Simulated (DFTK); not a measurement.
# TlCl under changes of volume

One of the cells (28.179 Å³/atom); the others are scaled copies at fixed shape and fractional positions:

```
Tl Cl
1.0
     3.83400    0.00000    0.00000
     0.00000    3.83400    0.00000
     0.00000    0.00000    3.83400
Tl Cl
1 1
Direct
  0.00000 0.00000 0.00000
  0.50000 0.50000 0.50000
```

```yaml
Program: DFTK 0.8.2
Functional: PBE
Potentials_or_basis: dojo.nc.sr.pbe.v0_4_1.standard.upf (PBE)
Cutoff: 1007 eV
k_mesh: 7 × 7 × 7
Occupations: fermi-dirac, width 0.05 eV
Spin: no spin polarisation
```

| volume (Å³/atom) | energy over the lowest point (meV/atom) | pressure (GPa) | gap on the mesh (eV) |
| --- | --- | --- | --- |
| 26.488 | ? | ? | ? |
| 27.052 | 18.24 | 2.5 | 2.49 |
| 27.615 | 10.57 | 1.8 | 2.52 |
| 28.179 | 5.15 | 1.2 | 2.54 |
| 28.743 | 1.72 | 0.7 | 2.57 |
| 29.306 | 0.07 | 0.2 | 2.59 |
| 29.870 | 0.00 | -0.2 | 2.62 |

Question: What does the run at 26.488 Å³/atom give?

Answer: Energy over the lowest point 28.44 meV/atom; pressure 3.3 GPa; gap on the mesh 2.46 eV.

Worked out: A Birch-Murnaghan fit of order 3 (a polynomial in V^(-2/3)) to the other rows has its minimum at 29.61 Å³/atom with B0 = V·E''(V) = 22 GPa and B' = 5.2. It gives 28.45 meV/atom at 26.488 Å³/atom, against the run's 28.44, and -dE/dV = 3.3 GPa, against 3.3. A straight line through the other rows of the gap, of slope 1.28 eV per unit of ln V (its deformation potential), extrapolates to 2.46 eV, against the run's 2.46.

Energies are extrapolated to zero smearing.

Caveats: spin-orbit coupling is left out, which as a rule narrows the gap of such compounds by several tenths of an eV; an odd mesh through Γ misses points on the zone boundary, where band edges often lie.

Timing: 7 timed runs behind this (PBE single point; inputs of 2 atoms) took 35 to 39 s of wall time each (median 37 s), on one thread of Intel Xeon 6975P-C (Granite Rapids). Launch command: `julia --threads=1 run.jl`. The hosts were shared with other jobs.
